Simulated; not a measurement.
Here is a calculation.

File input.yaml:

```yaml
crystal:
  lattice:
    - [0.0, 2.904612, 2.904612]
    - [2.904612, 0.0, 2.904612]
    - [2.904612, 2.904612, 0.0]
  atoms:
    - { symbol: Hg, position: [0.0, 0.0, 0.0] }
    - { symbol: Se, position: [0.5, 0.5, 0.5] }
hamiltonian:
  xc: pbe
  pseudopotentials: { kind: paw }
kpoints:
  mp_grid: { grid: [8, 8, 8] }
scf:
  occupations: { method: gaussian, width: 0.022 }
output:
  forces: true
  stress: true
  eigenvalues: true
  write_density: true
  write_potential: true
  elf: true
  volumetric_format: npy
```

Potentials or basis: built-in PAW.

The run is started by

```sh
$ dft run input.yaml --threads 2 --pin off --max-ram 5632MiB --backend cpu --events-out ev --progress --plain --runs-dir out
```

Problem. Estimate the pressure.

Solution. -0.4 GPa.

Problem. Predict the band gap on the k mesh.

Solution. None (metal or under the smearing width).

The run has no spin-orbit coupling, so splittings on Hg are missing.

Timing: the PBE single point behind this (2 atoms in its input) needed 1.4 s on 2 threads of Arm Neoverse V1, with a peak memory of 0.33 GiB. The host was shared, and the program was a development build.
